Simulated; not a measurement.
Here is a calculation.

Contents of input.yaml:

```yaml
crystal:
  lattice:
    - [0.0, 2.179, 2.179]
    - [2.179, 0.0, 2.179]
    - [2.179, 2.179, 0.0]
  atoms:
    - { symbol: Si, position: [0.0, 0.0, 0.0] }
    - { symbol: C, position: [0.75, 0.75, 0.75] }
hamiltonian:
  xc: pbe
  pseudopotentials: { kind: paw }
kpoints:
  mp_grid: { grid: [10, 10, 10] }
scf:
  occupations: { method: gaussian, width: 0.026 }
output:
  forces: true
  stress: true
  eigenvalues: true
  write_density: true
  write_potential: true
  elf: true
  volumetric_format: npy
```

Potentials or basis: built-in PAW.

Command:

```console
$ dft run input.yaml --threads 2 --pin off --max-ram 5632MiB --backend cpu --events-out ev --progress --plain --runs-dir out
```

Problem. Estimate the pressure.

Solution. 3.3 GPa.

Problem. Predict the band gap on the k mesh.

Solution. 1.36 eV, indirect (least direct gap 4.55 eV).

**Experimental background.**

“Insight into the structural, elastic and electronic properties of a new orthorhombic 6O-SiC polytype”, 2020, pmc:7200658 quotes, for a bulk crystal of SiC: band gap 2.4 eV (indirect).

Against the measured gap of SiC, 2.4 eV (indirect; quoted in “Insight into the structural, elastic and electronic properties of a new orthorhombic 6O-SiC polytype”, 2020, pmc:7200658), the calculated 1.36 eV is off by -1.04 eV. The value is that of PBE on a finite k mesh, which can miss the band edges, without temperature or zero-point motion. Semilocal functionals fall short of measured gaps as a rule.

Run time: the PBE single point behind this (2 atoms in its input) took 1.2 s on 2 threads of Intel Xeon at 2.7 GHz, with a peak memory of 0.3 GiB. The host was shared, so the time is rough. The program was a development build.
